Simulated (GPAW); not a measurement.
TaN:

```
Ta N
1.0
     2.93800    0.00000    0.00000
    -1.46900    2.54438    0.00000
     0.00000    0.00000    2.88300
Ta N
1 1
Direct
  0.00000 0.00000 0.50000
  0.66667 0.33333 0.00000
```

- Program: GPAW 26.7.0
- Task: relaxation of cell and atoms
- Functional: PBEsol
- Dispersion: D4
- Potentials or basis: PAW data sets generated in the run's folder for this functional
- Cutoff: 800 eV
- Basis: pw
- k mesh: 9 × 9 × 8
- Occupations: fermi-dirac, width 0.05 eV
- Spin: no spin polarisation

At the start: pressure -7.7 GPa; volume 10.78 Å³/atom.

Task: Where does the relaxation end?

Result: Over 4 steps the energy falls by 4.8 meV/atom and the volume is 10.54 Å³/atom (-2.2 %); space group P-6m2 (No. 187, to 0.05 Å).

Step by step:
| step | energy change (eV) | largest force (eV/Å) | pressure (GPa) | volume (Å³) |
| --- | --- | --- | --- | --- |
| 1 | 0.0000 | 0.0000 | -7.71 | 21.55 |
| 2 | -0.0078 | 0.0000 | -3.86 | 21.31 |
| 3 | -0.0097 | 0.0000 | 0.09 | 21.08 |
| 4 | -0.0097 | 0.0000 | 0.01 | 21.09 |

Final structure:
```cif
data_structure
_symmetry_space_group_name_H-M 'P 1'
_symmetry_Int_Tables_number 1
_cell_length_a 2.9162
_cell_length_b 2.9162
_cell_length_c 2.8631
_cell_angle_alpha 90.000
_cell_angle_beta 90.000
_cell_angle_gamma 120.000
_cell_volume 21.09
loop_
_atom_site_label
_atom_site_type_symbol
_atom_site_fract_x
_atom_site_fract_y
_atom_site_fract_z
_atom_site_occupancy
Ta1 Ta 0.00000 0.00000 0.50000 1
N1 N 0.66667 0.33333 0.00000 1
```

Caveat: the real-space grid changes only in steps as the cell moves; pairwise dispersion overbinds metals, which lowers pressure and volume.

Time and hardware: the PBEsol+D4 cell relaxation behind this (2 atoms in its input) needed 93 s of wall time on one thread of Arm Neoverse V2. The host was shared with other jobs.
